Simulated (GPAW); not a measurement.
Write an ASE script for GPAW 26.7.0 that does the following.

| Item | Value |
| --- | --- |
| Task | equation of state |
| Functional | r2SCAN |
| Potentials or basis | GPAW PAW data sets (gpaw-data 1.2.1) |
| Cutoff | 600 eV |
| Basis | pw |
| k mesh | 6 × 6 × 6 |
| Occupations | fermi-dirac, width 0.05 eV |
| Spin | no spin polarisation |
| Maxiter | 150 |
| Eos scales | [0.94, 0.96, 0.98, 1.0, 1.02, 1.04, 1.06] |

The structure of YSb lies in POSCAR:

```
YSb
1.0
    0.0000000000      3.0950000000      3.0950000000
    3.0950000000      0.0000000000      3.0950000000
    3.0950000000      3.0950000000      0.0000000000
Sb Y
1 1
Direct
    0.0000000000      0.0000000000      0.0000000000
    0.5000000000      0.5000000000      0.5000000000
```

The input as run:

run.py

```python
from ase.eos import EquationOfState
from ase.io import Trajectory, read
from ase.units import GPa
from gpaw import GPAW, PW

atoms = read('POSCAR')

traj = Trajectory('eos.traj', 'w')
volumes, energies = [], []
for x in [0.94, 0.96, 0.98, 1.0, 1.02, 1.04, 1.06]:
    a = atoms.copy()
    a.set_cell(atoms.cell * x**(1 / 3), scale_atoms=True)
    calc = GPAW(mode=PW(600),
                xc='MGGA_X_R2SCAN+MGGA_C_R2SCAN',
                kpts={'size': (6, 6, 6), 'gamma': True},
                occupations={'name': 'fermi-dirac', 'width': 0.05},
                nbands=24,
                convergence={'density': 1e-05, 'energy': 1e-05},
                maxiter=150,
                txt=f'eos-{x:.2f}.txt')
    a.calc = calc
    energies.append(a.get_potential_energy(force_consistent=True))
    volumes.append(a.get_volume())
    p = -a.get_stress()[:3].mean() / GPa
    calc.write(f'eos-{x:.2f}.gpw')
    traj.write(a)
    print(f'{x:.2f} {volumes[-1]:10.4f} A^3 {energies[-1]:14.6f} eV {p:9.3f} GPa', flush=True)

v0, e0, B = EquationOfState(volumes, energies, eos='birchmurnaghan').fit()
print(f'V0 = {v0:.4f} A^3, E0 = {e0:.6f} eV, B0 = {B / GPa:.2f} GPa')
```

Potentials or basis: GPAW PAW data sets (gpaw-data 1.2.1), pw.

Launch:

```console
$ OMP_NUM_THREADS=1 python run.py
```

Results of the run:

| Quantity | Value |
| --- | --- |
| Equilibrium volume | 29.92 Å³/atom (rough: see the caveat) |
| Bulk modulus | 64 GPa (rough) |

Caveat: the PAW data sets were made with another functional, which shifts forces and pressure a little.

It took 8.6 min on 1 thread of Arm Neoverse V1, on a shared host, peak memory 1.1 GiB.
